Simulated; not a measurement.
**SrZn2**

```xyz
6
Lattice="-2.3895 3.8975 3.9100 2.3895 -3.8975 3.9100 2.3895 3.8975 -3.9100" Properties=species:S:1:pos:R:3 pbc="T T T"
Sr    0.0000    1.9487    0.4066
Sr    2.3895    1.9487    3.5034
Zn    2.3895    3.4220   -1.2903
Zn    0.0000    4.3730    2.6197
Zn    0.0000    0.4755    5.2003
Zn    2.3895   -0.4755    1.2903
```

Atoms are numbered in the order listed.

The conventional cell has a = 4.779 Å, b = 7.795 Å, c = 7.820 Å, α = 90.00°, β = 90.00°, γ = 90.00°. Sr (atom 1) has 12 Zn at 3.28 to 3.52 Å as nearest neighbours. Zn (atom 3) has 4 Zn at 2.73 to 2.95 Å as nearest neighbours.

The cell is COD entry 2310343, as deposited and not checked against the literature; nothing was relaxed.

Methods: DFT, PBE, all-electron LAPW, scalar-relativistic; DFT, PBE, PAW with the program's default frozen-core files, scalar-relativistic.

For LAPW: a Γ-centred 6×9×9 k mesh, Fermi–Dirac smearing of 0.05 eV, basis error target 1 meV/atom, no spin polarisation; this mesh doesn't keep the crystal's whole symmetry, which leaves small spurious terms. PAW takes a cutoff of 420 eV at this cell. The runs share mesh, smearing and spin set-up. Values come from LAPW unless marked.

```yaml
Pressure_at_this_cell: -0.14 GPa
Band_gap: "none: bands cross the Fermi level, a metal"
Stress_xx_yy_zz_compression_positive: -0.29, -0.05, -0.09 GPa
Largest_force: 0.00273 Ha/bohr on Sr1
Density_of_states_at_the_Fermi_level_0.2_eV_bin: 3.09 states/eV per cell
Löwdin_charges_with_3.24_e_of_the_cell_spilling_out_of_the_atomic_basis_so_their_sizes_and_signs_hang_on_that_basis: Sr1 0.82, Zn3 0.40 e
Bader_charges_from_the_PAW_run: Sr1 +1.23, Zn3 -0.62 e
Volume_per_atom: 24.28 Å³
```

Of two timed runs behind this (inputs of 6 atoms), the shorter took 81 s of wall time and the longer 7.9 min, on 2 threads (processor not recorded). The program was a development build.
